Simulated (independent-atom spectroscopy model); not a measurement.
**SrBi₂O₄: photoelectron survey**

Material: SrBi₂O₄, density 7.208 g/cm³ (from a DFT-relaxed cell). Peak areas are calculated for a homogeneous solid (computed cross sections, dipole angular factors, TPP-2M paths, tabulated binding energies of the elements, no chemical shifts). The TPP-2M gap parameter is set to 0, which shortens the paths if the solid is an insulator. Listed are full shells bound by more than 14 eV, with kinetic energy above 150 eV and area above 1 % of the strongest (a doublet is listed only if both partners pass the cuts on binding and kinetic energy, and then whole if its stronger partner passes 1 %); Auger lines and the 2s levels of N, O and F are left out, and shallow levels are bands in real solids.

Input settings:

```yaml
task: "xps"
elements: ["Sr", "Bi", "O"]
counts: [1, 2, 4]
density: 7.208   # g/cm^3
photon_energy: 1486.7   # eV
source_analyser_angle: 45   # deg
valence_electrons: 36
tpp_gap_parameter: 0.0   # eV
```

Conditions: photon energy 1486.7 eV, 45° between source and analyser.

```
binding energy (eV)  assignment  relative intensity
               20.1    Sr 4p3/2                 1.8
               21.6    Sr 4p1/2                0.95
               23.8    Bi 5d5/2                13.2
               26.9    Bi 5d3/2                 9.4
               92.6    Bi 5p3/2                 9.9
              119.0    Bi 5p1/2                 3.7
              134.2    Sr 3d5/2                10.7
              136.0    Sr 3d3/2                 7.3
              157.0    Bi 4f7/2               100.0
              159.3       Bi 5s                 3.6
              162.3    Bi 4f5/2                78.4
              270.0    Sr 3p3/2                13.6
              280.3    Sr 3p1/2                 7.0
              358.7       Sr 3s                 5.2
              440.1    Bi 4d5/2                80.2
              464.0    Bi 4d3/2                54.7
              532.0        O 1s                28.4
              678.8    Bi 4p3/2                31.9
              805.2    Bi 4p1/2                 9.1
              939.0       Bi 4s                 6.8
```
